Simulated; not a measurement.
Run on MnSe (F-43m) — U = 1 eV on Mn d

These are results of an electronic-structure code, DFT, PBE+U, all-electron LAPW, scalar-relativistic, not measurements.

Command: `dft run input.yaml --threads 1 --pin off --max-ram 3072MiB --backend cpu --events-out ev --progress --plain --runs-dir out`

```yaml
crystal:
  lattice:
    - [0.0, 2.91, 2.91]
    - [2.91, 0.0, 2.91]
    - [2.91, 2.91, 0.0]
  atoms:
    - { symbol: Mn, position: [0.0, 0.0, 0.0], spin: 4.0 }
    - { symbol: Se, position: [0.25, 0.25, 0.25] }
magnetization:
  spin_polarized: true
kpoints:
  mp_grid: { grid: [11, 11, 11] }
scf:
  occupations: { method: fermi_dirac, width: 0.03 }
hamiltonian:
  xc: pbe
  pseudopotentials: { kind: all_electron, lapw: { basis_error: 0.0005 } }
  hubbard: { sites: [{ species: Mn, l: d, u_eff: 1 }] }
output:
  forces: true
  stress: true
  eigenvalues: true
  hubbard: { sites: [{ species: Mn, l: d }] }
  populations: true
```

Log:

```
Mn: projections on atomic orbitals take those of the free atom 1s2 2s2 2p6 3s2 3p6 3d5 4s2, of charge +0.00 (hamiltonian.pseudopotentials.projection_atoms)
Se: projections on atomic orbitals take those of the free atom 1s2 2s2 2p6 3s2 3p6 3d10 4s2 4p4, of charge +0.00 (hamiltonian.pseudopotentials.projection_atoms)
LAPW: plane waves up to 9.004 Å⁻¹, error target 5.0e-4 eV per atom; small_component_spin mean_spin; Mn in spheres of 1.273 Å, 15 of its electrons in bands, Dirac shells []; Se in spheres of 1.247 Å, 24 of its electrons in bands, Dirac shells [] (how accurate: hamiltonian.pseudopotentials.lapw.basis_error, Limitations)
Engine: dft
Pseudopotentials: kind: all_electron
Pseudopotential: Mn, LAPW, valence charge 15, lapw/all_electron/scalar/gaussian/Mn, Koelling and Harmon's equation, gaussian nucleus
Pseudopotential: Se, LAPW, valence charge 24, lapw/all_electron/scalar/gaussian/Se, Koelling and Harmon's equation, gaussian nucleus
Functional definition: PBE
  parameter kappa = 0.804
  parameter beta = 0.06672455060314922
  exchange = pbe_x(kappa = kappa, mu = beta*pi^2/3)
  correlation = pbe_c(beta = beta)
Crystal: 2 atoms, lattice volume = 49.284 Å³
Basis set: ecut = 308.9020330003331 eV, 609 PW (Γ), exchange–correlation at level 2
Bands: 26, of which v1, the nominal top of the filled ones, is band 20 counted from 1 (19 counted from 0)
Symmetry: 24 space group operations
Space group: F-43m (ITA 216), of the structure as read, at distance tolerance 3.7e-5 Å
Magnetic group: BNS 216.74 (UNI 1576), of the structure as read, at distance tolerance 3.7e-5 Å
k-points: 56 of 1331 (time reversal used)
Non-local potential: Mn, projectors of the file, none
Non-local potential: Se, projectors of the file, none
Initial density: superposition of atomic densities (chi_scale 0.1, normalization cell, long waves kept (reshape's long-wave potential 0.00 eV rms))
Starting moments: Σ|m| = 4 μB on 1 of 2 sites
Initial wavefunctions: plane waves of lowest kinetic energy (no species holds an atomic orbital)
Functional: x = pbe(κ = 0.804, μ = 0.2195149727645171), c = pbe(β = 0.06672455060314922)
iter 1 solved again at ethr=1.28e-3 eV; its pass at ethr=1.00e-1 eV (dr2=4.99e-1 eV) is discarded
SCF iter   1: F=—  HF=-97654.199408 eV  |F-HF|=—  |Δ(HF+E_count)|=         —  Δρ=2.14e-2 (↑2.14e-2 ↓2.07e-2)  dr2=5.01e-1  dr2_m=1.34e-1  M=4.953 μB ∫|m|=4.953 μB  β_m=1.00  ethr=1.28e-3  ⟨swp⟩=2.0  Hψ=18531  notcnv=0
preconditioner: auto → none  [insulator: Δε(μ)=0.086 eV  Ē_g=9.261 eV  σ=0.030 eV  W_gap=0.61  n_scr=14 (ndim 8)  ℏωp=19.1 eV  f_vac=0.111  D(μ)=0.77/eV (n_scr^D=0)  ε∞_Penn≈5.2]
SCF iter   2: F=—  HF=-97654.252341 eV  |F-HF|=—  |Δ(HF+E_count)|=   5.29e-2  Δρ=8.89e-3 (↑6.92e-3 ↓8.89e-3)  dr2=2.05e-1  dr2_m=1.20e-3  M=5.000 μB ∫|m|=5.000 μB  β_m=1.00  ethr=1.28e-3  ⟨swp⟩=2.1  Hψ=8970  notcnv=0
[...]
the basis was enlarged: its passes take 1.1 MiB over the memory plan, 2 of 2 planned eigensolver slots
[...]
SCF iter   8: F=—  HF=-97654.243059 eV  |F-HF|=—  |Δ(HF+E_count)|=   5.06e-4  Δρ=9.15e-5 (↑9.15e-5 ↓7.41e-5)  dr2=2.49e-5  dr2_m=1.92e-7  M=4.999 μB ∫|m|=4.999 μB  β_m=0.50  ethr=1.46e-8  ⟨swp⟩=3.1  Hψ=9181  notcnv=0
SCF iter   9: F=—  HF=-97654.243039 eV  |F-HF|=—  |Δ(HF+E_count)|=   2.02e-5  Δρ=3.37e-5 (↑2.22e-5 ↓3.37e-5)  dr2=2.62e-7  dr2_m=3.30e-7  M=4.999 μB ∫|m|=4.999 μB  β_m=0.55  ethr=1.46e-8  ⟨swp⟩=3.0  Hψ=8763  notcnv=0
SCF iter  10: F=—  HF=-97654.243040 eV  |F-HF|=—  |Δ(HF+E_count)|=   7.73e-7  Δρ=1.27e-5 (↑1.02e-5 ↓1.27e-5)  dr2=1.89e-8  dr2_m=5.72e-8  M=4.999 μB ∫|m|=4.999 μB  β_m=0.68  ethr=6.71e-10  ⟨swp⟩=3.0  Hψ=8922  notcnv=0
[...]
  E_xc         = -3821.898892
  E_hubbard    = 0.187005  (on-site DFT+U / exact-exchange correction)
  E_vhub       = -2.293542  (the Hubbard potential's part of the band-sum identity)
  E_electrostatic = -193458.600138  (all electrons and nuclei)
  E_smearing   = -0.000193  (= −TS)
  E_closure    = 0.000000  (closes the sum)
  E_atoms      = -97640.908328  (free atoms, spherical and without spin; not in F)
  Σ components = -97654.243040   (vs F -97654.243040, Δ=0.00e0)
  Basis errors (estimates in eV, not in F): energy 2.8e-4 per atom: plane waves 2.5e-4 (1.5e-4 summed), levels above the bands 8.1e-111, relativity 3.1e-8, radial functions 2.6e-5, core shells 8.1e-9; eigenvalues (radial functions only) 4.6e-7; not estimated: angular momenta, meshes, grids; target (lapw.basis_error) 5.0e-4; muffin-tin radii Mn 1.273 Å, Se 1.247 Å
--- Forces (eV/Å), atoms counted from 1 ---
  atom   1  Mn     0.00000000    -0.00000000    -0.00000000
  atom   2  Se     0.00000000    -0.00000000    -0.00000000
  max |Σ_I F_I| component: 6.36e-17 eV/Å
--- Stress (GPa, compression-positive) ---
        4.308036      -0.000000      -0.000000
       -0.000000       4.308036       0.000000
       -0.000000       0.000000       4.308036
  P = ⅓ Tr σ = 4.3080 GPa (43.080 kbar)
--- Band table (eV; the first three rows and the last of 112) ---
  k-point 0 ↑: bands = ["-199.2594", "-138.7272", "-138.7272", "-138.7272", "-73.5553", "-42.3039", "-42.3039", "-42.3039", "-38.9495", "-38.9495", "-38.9495", "-38.9459", "-38.9459", "-5.2379", "3.5785", "3.5785", "3.5785", "4.7611", "4.7611", "8.8129", "8.8129", "8.8129", "9.3228", "14.0916", "14.0916", "14.0916"]
  k-point 1 ↑: bands = ["-199.2594", "-138.7272", "-138.7272", "-138.7272", "-73.5553", "-42.3039", "-42.3039", "-42.3039", "-38.9496", "-38.9496", "-38.9496", "-38.9459", "-38.9459", "-5.1948", "3.5285", "3.5981", "3.5981", "4.7574", "4.7574", "8.0854", "8.7201", "8.7201", "9.9718", "14.0329", "14.2272", "14.2272"]
  k-point 2 ↑: bands = ["-199.2595", "-138.7272", "-138.7272", "-138.7272", "-73.5553", "-42.3041", "-42.3039", "-42.3039", "-38.9499", "-38.9496", "-38.9496", "-38.9459", "-38.9459", "-5.0757", "3.4043", "3.6486", "3.6486", "4.7538", "4.7538", "7.1343", "8.4841", "8.4841", "10.6468", "14.0798", "14.5145", "14.5145"]
  k-point 55 ↓: bands = ["-199.2463", "-138.7131", "-138.7131", "-138.7131", "-68.7887", "-38.9346", "-38.9345", "-38.9325", "-38.9276", "-38.9274", "-37.6253", "-37.6222", "-37.6217", "-4.2313", "4.4448", "4.7052", "5.5224", "9.0352", "9.5812", "10.0572", "10.2916", "10.7513", "14.3884", "15.3998", "16.1049", "16.6620"]
Occupation matrices written to <dir>
--- Löwdin populations: 2 sites ---
  site symbol       q [e]    m [muB]
     0     Mn     23.9323     4.6773
     1     Se     34.9219     0.2334
  spilling = 0.002471 (of n_electrons = 59.000000)
--- Occupation matrices: 1 shell (run DFT+U table (ortho-atomic); ε = 5.41e-3) ---
  Mn0 d_3D: site group Td (-43m)
  Mn0 d_3D up     Tr n = 4.9638  λ = 0.991 0.991 0.991 0.995 0.995  [5× z2 0.20 (T2 0.60) T2(0.60)]
  Mn0 d_3D dn     Tr n = 0.3712  λ = 0.034 0.034 0.101 0.101 0.101  [2× z2 0.50 (E 1.00) E(1.00) | 3× xz 0.33 (T2 1.00) T2(1.00)]
  Tr n, λ and their labels are of the run-group-symmetrised matrices; stabiliser: 24 of 48 elements of G0×{1,Θ} (closed), max defect 2.4e-15 at τ = 1.1e-3
```

occupations.tsv:

```
# site	symbol	l	channel	k	occupation	cluster	real_ylm_label	real_ylm_weight	cubic_label	cubic_weight	pseudocubic_irrep	site_irrep	w_site_irrep	cell_site_irrep	w_cell_site_irrep
# projection_atom_Mn: 1s2 2s2 2p6 3s2 3p6 3d5 4s2
# projection_atom_Se: 1s2 2s2 2p6 3s2 3p6 3d10 4s2 4p4
# site_irrep/w_site_irrep = the cluster's dominant irrep under the shell's site group (Mulliken, in the setting of the per-shell frame z, x; double-valued rows on a spinor block under rep=spin_orbital) and its weight, the cluster's purity; - without a site group
# cell_site_irrep/w_cell_site_irrep = the same under the site's group on the run's cell, the crystal's operations that keep its lattice, with its own per-shell comment where it differs; - as there, and where that group is no smaller or either group is refused
# basis = run DFT+U table (ortho-atomic)
# labels = run-group-symmetrised matrices
# epsilon = 0.0054115 provisional = false under_converged = false
# stabiliser = 24/48 closed max_defect = 2.3774e-15 tolerance = 0.001148
# site 0 Mn l=2_3D: orbit=0, site group Td (-43m), |G|=24, z=[0.000000, 0.000000, 1.000000], x=[1.000000, 0.000000, 0.000000], rep=spin
0	Mn	2_3D	up	0	0.991135	0	z2	0.2000	z2	0.2000	T2	T2	0.6000	-	-
0	Mn	2_3D	up	1	0.991135	0	z2	0.2000	z2	0.2000	T2	T2	0.6000	-	-
0	Mn	2_3D	up	2	0.991135	0	z2	0.2000	z2	0.2000	T2	T2	0.6000	-	-
0	Mn	2_3D	up	3	0.995195	0	z2	0.2000	z2	0.2000	T2	T2	0.6000	-	-
0	Mn	2_3D	up	4	0.995195	0	z2	0.2000	z2	0.2000	T2	T2	0.6000	-	-
# Tr n = 4.963795
0	Mn	2_3D	dn	0	0.033555	0	z2	0.5000	z2	0.5000	E	E	1.0000	-	-
0	Mn	2_3D	dn	1	0.033555	0	z2	0.5000	z2	0.5000	E	E	1.0000	-	-
0	Mn	2_3D	dn	2	0.101347	1	xz	0.3333	xz	0.3333	T2	T2	1.0000	-	-
0	Mn	2_3D	dn	3	0.101347	1	xz	0.3333	xz	0.3333	T2	T2	1.0000	-	-
0	Mn	2_3D	dn	4	0.101347	1	xz	0.3333	xz	0.3333	T2	T2	1.0000	-	-
# Tr n = 0.371152
```

populations.tsv:

```
# site	symbol	l	j	q_up	q_dn
# orbitals = lowdin
# n_electrons = 59.000000
# spilling = 0.002471
# projection_atom_Mn: 1s2 2s2 2p6 3s2 3p6 3d5 4s2
# projection_atom_Se: 1s2 2s2 2p6 3s2 3p6 3d10 4s2 4p4
0	Mn	0_1S	-	0.999997	0.999997
0	Mn	0_2S	-	0.999831	0.999855
0	Mn	0_3S	-	0.995390	0.996143
0	Mn	0_4S	-	0.346165	0.261622
0	Mn	1_2P	-	2.999997	2.999996
0	Mn	1_3P	-	2.999639	2.998745
0	Mn	2_3D	-	4.963795	0.371152
1	Se	0_1S	-	0.999999	0.999998
1	Se	0_2S	-	0.999936	0.999911
1	Se	0_3S	-	0.998625	0.998072
1	Se	0_4S	-	0.932226	0.904447
1	Se	1_2P	-	2.999999	2.999999
1	Se	1_3P	-	2.999711	2.999568
1	Se	1_4P	-	2.647265	2.442560
1	Se	2_3D	-	4.999882	4.999673
```

Site moments (μB): Mn1 4.47, Se2 0.11. Cell moment 5.00 μB.

The magnetic group in the log treats spin as a scalar label, without spin–orbit coupling.

None of this fixes the real material's magnetic order: only patterns that fit the cell were computed, at zero temperature, with a functional that can overstate moments.

It took 68 s on 1 thread of Intel(R) Xeon(R) Platinum 8175M CPU @ 2.50GHz (Skylake/Cascade Lake), with other jobs on the host, peak memory 0.58 GiB.
